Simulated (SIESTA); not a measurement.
**HfN in SIESTA: convergence with EnergyShift**

Input of the first run (EnergyShift 0.05); the others differ in this setting and in those tied to it:

run.py

```python
from ase import Atoms
from ase.calculators.siesta import Siesta
from ase.units import Ry, GPa

atoms = Atoms(
    ['Hf', 'N'],
    cell=[
        [0.0, 2.256, 2.256],
        [2.256, 0.0, 2.256],
        [2.256, 2.256, 0.0],
    ],
    scaled_positions=[
        [0.025578, 0.011518, -0.01355],
        [0.486813, 0.502851, 0.51365],
    ],
    pbc=True,
)

fdf = {
    'SCFMustConverge': False,
    'OccupationFunction': 'FD',
    'ElectronicTemperature': '0.05 eV',
    'MaxSCFIterations': '120',
    'SCF.Mixer.Method': 'Pulay',
    'SCF.Mixer.Weight': '0.25',
    'SCF.Mixer.History': '8',
    'SCF.DM.Tolerance': '5.0e-05',
    'SCF.H.Tolerance': '1.0e-03 eV',
    'WriteForces': 'true',
    'Charge.Mulliken': 'end',
    'PAO.Basis': ['Hf.1 5', 'n=5 0 2', '  2.542 0.000', 'n=6 0 2', '  5.738 0.000', 'n=5 1 2', '  2.979 0.000', 'n=6 1 1', '  5.738', 'n=5 2 2', '  4.967 0.000'],
}
calc = Siesta(
    label="HfN",
    command="siesta < PREFIX.fdf > PREFIX.out",
    pseudo_path="pseudos",
    pseudo_qualifier="",
    xc=('GGA', 'PBE'),
    basis_set="DZP",
    mesh_cutoff=800 * Ry,
    energy_shift=0.05 * Ry,
    kpts=[8, 8, 8],
    spin="non-polarized",
    fdf_arguments=fdf,
)
atoms.calc = calc

print(f"energy = {atoms.get_potential_energy():.6f} eV")
free = atoms.get_potential_energy(force_consistent=True)
print(f"free energy = {free:.6f} eV")
print("forces (eV/A):")
print(atoms.get_forces(apply_constraint=False).round(6))
print("stress (GPa, Voigt order, tension positive):", (atoms.get_stress() / GPa).round(4))
```

Potentials or basis: PseudoDojo 0.4 standard (PBE files), DZP (energy shift 0.05 Ry; two zetas on semicore shells).

The run is started by

```console
$ python run.py
```

The cell isn't the ideal one: atoms moved at random, drawn with an rms of 0.05 Å.

Hardware: 1 thread of Intel(R) Xeon(R) Platinum 8375C CPU @ 2.90GHz (Ice Lake), on a shared host.

| EnergyShift | energy less the tightest run, at zero smearing (meV/atom) | pressure (GPa) | largest force (eV/Å) | SCF cycles | CPU time (s) | peak memory (GiB) |
| --- | --- | --- | --- | --- | --- | --- |
| 0.05 | 1200.33 | -0.92 | 1.398 | 9 | 25 | 0.22 |
| 0.03 | 596.64 | 6.46 | 1.504 | 9 | 28 | 0.23 |
| 0.02 | 374.51 | 9.42 | 1.529 | 9 | 35 | 0.24 |
| 0.01 | 189.95 | 12.49 | 1.508 | 9 | 47 | 0.27 |
| 0.005 | 106.17 | 12.80 | 1.440 | 9 | 61 | 0.3 |
| 0.003 | 50.79 | 12.49 | 1.483 | 9 | 81 | 0.32 |
| 0.002 | 20.41 | 13.53 | 1.493 | 9 | 120 | 0.35 |
| 0.001 | 0.00 | 14.33 | 1.427 | 9 | 160 | 0.38 |

Not settled before the last step: the energy (to 1 meV/atom), the pressure (to 0.1 GPa), the largest force (to 0.005 eV/Å). The tightest run that finished is the yardstick and may itself not be fully converged.

Caveat, for the tightest run too: short orbitals over semicore shells can move pressures by several GPa; the basis of atomic orbitals isn't converged, which shifts pressures, moduli and gaps. The run has no spin-orbit coupling, so splittings on Hf are missing.
